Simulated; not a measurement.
# Gradients around a point defect in GaAs with Sb replacing As

Defect: Sb replacing As, neutral cell, 54 atoms; a supercell of GaAs (zinc blende type, F-43m) built from an entry of the Crystallography Open Database (COD), with the ions relaxed around the defect (PBE).

Space group F-43m (No. 216); a = 16.9611 Å.

| site | Wyckoff | site symmetry | x | y | z |
| --- | --- | --- | --- | --- | --- |
| Ga1 | 16e | .3m | 0.4126 | 0.0874 | 0.4126 |
| Ga3 | 24g | 2.mm | 0.7500 | 0.0832 | 0.7500 |
| Ga5 | 48h | ..m | 0.7502 | 0.9168 | 0.5832 |
| Ga14 | 4d | -43m | 0.7500 | 0.7500 | 0.7500 |
| Ga18 | 16e | .3m | 0.0835 | 0.5835 | 0.9165 |
| Sb | 4a | -43m | 0.5000 | 0.0000 | 0.5000 |
| As29 | 48h | ..m | 0.6676 | 0.9998 | 0.6676 |
| As32 | 16e | .3m | 0.8334 | 0.8334 | 0.6666 |
| As36 | 16e | .3m | 0.1668 | 0.6668 | 0.8332 |
| As42 | 24f | 2.mm | 0.0000 | 0.6665 | 0.0000 |

One atom of each set is listed; the run and its k-mesh use a cell of 54 atoms with edges of 11.99, 11.99, 11.99 Å.

All values are calculated (DFT, PBE, plane waves and PAW, scalar-relativistic, 420 eV cutoff, Γ-centred 2×2×2 k-points, Fermi–Dirac smearing 0.01 eV), not measured.

C_Q = eQV_zz/h, which is 24.18 MHz for Q = 1 b and V_zz = 10²¹ V/m²; η = (V_xx − V_yy)/V_zz.

Moments used: Q(121Sb) = -543.0 mb; Q(69Ga) = 171.0 mb; Q(75As) = 311.0 mb.

**Question.** List the sites by distance from the defect with their parameters.

**Answer.** The run is not spin-polarised.

```tsv
site	atoms alike	distance (Å)	to the next image (Å)	V_zz (10²¹ V/m²)	η	C_Q (MHz)
Sb	1	0.00	11.99	0.00	–	0
Ga1	4	2.57	10.01	-0.31	0.00	-1.27
As29	12	4.02	7.97	-1.59	0.10	-12.0
Ga5	12	4.69	8.36	-0.16	0.83	-0.643
As42	6	5.66	8.94	-0.025	0.95	-0.185
Ga3	6	6.16	6.16	0.68	0.28	2.80
As32	4	6.92	6.92	0.064	0.00	0.484
As36	4	6.92	6.92	0.23	0.00	1.72
Ga18	4	7.34	7.34	-0.18	0.00	-0.750
Ga14	1	7.34	7.34	0.00	–	0
```

In the pure host every site is cubic and has no gradient, so all of these come from the defect and its images; values under about 0.05 can also be noise of the relaxation.

The impurity has 4 Ga at 2.57 Å.

The defect repeats with the cell of 54 atoms, so it feels its images. Ga3, As32, As36, Ga18 and Ga14 lie about as near to a second image as to the first, so V_zz and η there (zeros too) aren't those beside a lone defect. The relaxation keeps the site symmetry -43m of the start, so the impurity can't leave its site; a start off the site could end lower. Without spin–orbit coupling (the program notes it for Sb) the gradients can shift by some per cent, and by up to a factor of two as the program warns. With a gap of 0.5 eV on this mesh, small gradients can still move by 0.1 × 10²¹ V/m² or more as the k-mesh gets denser.

The relaxation (4 steps) took 78 s of wall time (4.9 min of CPU time) and 5.9 GiB at its peak, on 4 threads of Intel Xeon 6975P-C (Granite Rapids) (x86_64; 24 cores open to the job, memory cap 8.0 GiB, no GPU), a shared host with a load of 0.4 a core.
